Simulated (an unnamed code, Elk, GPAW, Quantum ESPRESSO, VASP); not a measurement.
## Fitting the PBE energy curve of AuZn

```
CELL_PARAMETERS angstrom
3.14700 0.00000 0.00000
0.00000 3.14700 0.00000
0.00000 0.00000 3.14700
ATOMIC_POSITIONS crystal
Au 0.00000 0.00000 0.00000
Zn 0.50000 0.50000 0.50000
```

The cell was scaled at fixed shape and fractions and run with VASP, PBE PAW files Au, Zn, 520 eV; PBE, k mesh 8 × 8 × 8 on the cell of 2 atoms, fermi-dirac occupations of 0.05 eV, no spin polarisation, no spin-orbit coupling. Energies are those that the program minimises, any entropy of the smearing included. For a metal such a mesh isn't converged to the digits shown.

| V (Å³/atom) | energy over the lowest row (meV/atom) |
| --- | --- |
| 14.6483 | 69.98 |
| 14.9600 | 43.17 |
| 15.2717 | 23.56 |
| 15.5833 | ? |
| 15.8950 | 2.65 |
| 16.2067 | 0.00 |
| 16.5183 | 1.73 |

Fit the third-order Birch-Murnaghan form, give V0, B0 and B′, and predict the energy left open.

With y = (V0/V)^(2/3), E = E0 + (9 V0 B0/16) [(y - 1)³ B′ + (y - 1)² (6 - 4y)]. Least squares through the rows shown give V0 = 16.2332 Å³/atom, E0 = -0.02 meV, B0 = 116.5 GPa (1 eV/Å³ = 160.218 GPa) and B′ = 5.38, with a largest miss of 0.01 meV. At V = 15.5833 the form with these constants gives 10.30 meV; the run gave 10.29 meV an atom. Other set-ups at this level, from all their volumes (Å³/atom, GPa): Elk, all-electron APW+lo, large basis: V0 16.202, B0 117.4; GPAW, GPAW PAW data sets (gpaw-data 1.2.1): V0 16.259, B0 117.1; the unnamed code, all-electron LAPW, scalar-relativistic: V0 16.210, B0 116.5; Quantum ESPRESSO, SSSP 1.3 efficiency PBE: V0 16.164, B0 117.7.

Run times:

- VASP: started by `mpirun -np 1 vasp_std > vasp.out`.
- Elk: started by `OMP_NUM_THREADS=4 elk`.
- GPAW: started by `OMP_NUM_THREADS=1 python run.py`.
- unnamed code: 53 s of wall time on 1 thread of an Intel Xeon 6975P-C (Granite Rapids).
- Quantum ESPRESSO: started by `OMP_NUM_THREADS=1 pw.x -in pw.in > pw.out`.

Time is that of a single run on a host shared with other jobs, which can slow it. The unnamed code's time covers its whole scan over volumes. A run may also have computed things that aren't shown. The unnamed code was a development build. Quantum ESPRESSO was version 7.5.
